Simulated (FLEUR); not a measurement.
LuN: equation of state with PBE

Crystal: LuN.

```
Lu N
1.0
     0.00000    2.38300    2.38300
     2.38300    0.00000    2.38300
     2.38300    2.38300    0.00000
Lu N
1 1
Direct
  0.00000 0.00000 0.00000
  0.50000 0.50000 0.50000
```

```
Program                  : FLEUR MaX-R8.1 (later development tree)
Task                     : equation of state
Functional               : PBE
Potentials or basis      : all-electron
Basis                    : FLAPW
Kmax                     : 4.65 1/bohr
k mesh                   : 10 × 10 × 10
Occupations              : fermi-dirac, width 0.05 eV
Spin                     : no spin polarisation
Gmax                     : 14.4 1/bohr
Muffin-tin radii         : Lu 2.5, N 1.55 bohr
lmax                     : Lu 10, N 8
lnonsphr                 : Lu 10, N 8
Local orbitals a species : Lu 4, N 3
```

```
Equilibrium volume                      : 13.50 Å³/atom
Bulk modulus                            : 170 GPa
Pressure derivative of the bulk modulus : 3.9
```

Energy against volume, from the lowest point:
```csv
volume (Å³/atom),energy (meV/atom)
12.720,26.27
12.991,10.72
13.262,2.27
13.532,0.00
13.803,3.39
14.074,12.03
14.344,25.30
```

Spin-orbit coupling is left out, which matters for the levels of Lu.
